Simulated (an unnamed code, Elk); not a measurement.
**unnamed-code LAPW against Elk on NbN**

```
Nb N
1.0
     2.96700    0.00000    0.00000
    -1.48350    2.56950    0.00000
     0.00000    0.00000    5.53800
Nb N
2 2
Direct
  0.33333 0.66667 0.25000
  0.66667 0.33333 0.75000
  0.00000 0.00000 0.00000
  0.00000 0.00000 0.50000
```

Atoms are numbered in the order listed.

The cell comes from COD entry 1539168, which wasn't checked; take it as a given geometry.

All numbers are computed: DFT, PBE, all-electron LAPW, scalar-relativistic (unnamed code); DFT, PBE, all-electron APW+lo, Dirac cores, scalar-relativistic bands (Elk 11.2.3 with local patches).

For LAPW: a Γ-centred 14×14×7 k mesh, Fermi–Dirac smearing of 0.05 eV, basis error target 0.5 meV/atom, no spin polarisation. Elk uses a Γ-centred 11×11×5 k mesh, Fermi–Dirac smearing of 0.0272 eV, R·Kmax = 8 on the mean sphere radius, lmax = 10.

Levels are in eV from the Fermi level of each run, named by the unnamed code's filling and matched by band index.

Give the gap or its absence and band levels at some symmetry points as each program finds them.

Gap: none: bands cross the Fermi level, a metal.
```json
{"quantity": "third level below zero at H (0.333, 0.333, 0.500)", "unnamed code": "-4.980", "Elk": "-4.966", "difference": "+0.014"}
{"quantity": "highest filled level at H (0.333, 0.333, 0.500)", "unnamed code": "-0.678", "Elk": "-0.646", "difference": "+0.032"}
{"quantity": "lowest empty level at H (0.333, 0.333, 0.500)", "unnamed code": "1.691", "Elk": "1.716", "difference": "+0.025"}
{"quantity": "third empty level at H (0.333, 0.333, 0.500)", "unnamed code": "3.423", "Elk": "3.470", "difference": "+0.047"}
{"quantity": "third level below zero at A (0.000, 0.000, 0.500)", "unnamed code": "-4.915", "Elk": "-4.899", "difference": "+0.016"}
{"quantity": "highest filled level at A (0.000, 0.000, 0.500)", "unnamed code": "-0.066", "Elk": "-0.045", "difference": "+0.021"}
{"quantity": "lowest empty level at A (0.000, 0.000, 0.500)", "unnamed code": "0.635", "Elk": "0.666", "difference": "+0.031"}
{"quantity": "third level below zero at M (0.500, 0.000, 0.000)", "unnamed code": "-4.005", "Elk": "-3.985", "difference": "+0.020"}
{"quantity": "highest filled level at M (0.500, 0.000, 0.000)", "unnamed code": "-3.564", "Elk": "-3.542", "difference": "+0.022"}
{"quantity": "lowest empty level at M (0.500, 0.000, 0.000)", "unnamed code": "0.567", "Elk": "0.591", "difference": "+0.024"}
{"quantity": "third empty level at M (0.500, 0.000, 0.000)", "unnamed code": "1.799", "Elk": "1.828", "difference": "+0.029"}
```

How closely do the listed levels (all under 8 eV) agree, and where least?

On average within 26 meV; the largest difference is 47 meV, for the third empty level at H (0.333, 0.333, 0.500). Mesh, smearing or basis can differ between the runs, so the differences give a measure of numerical error and don't rank the programs.

Wall-clock with 4 atoms in the input: unnamed code, 1.7 min, on one thread of Arm Neoverse V1. Time covers all that its run computed. The hosts were shared with other jobs. The unnamed code was a development build.
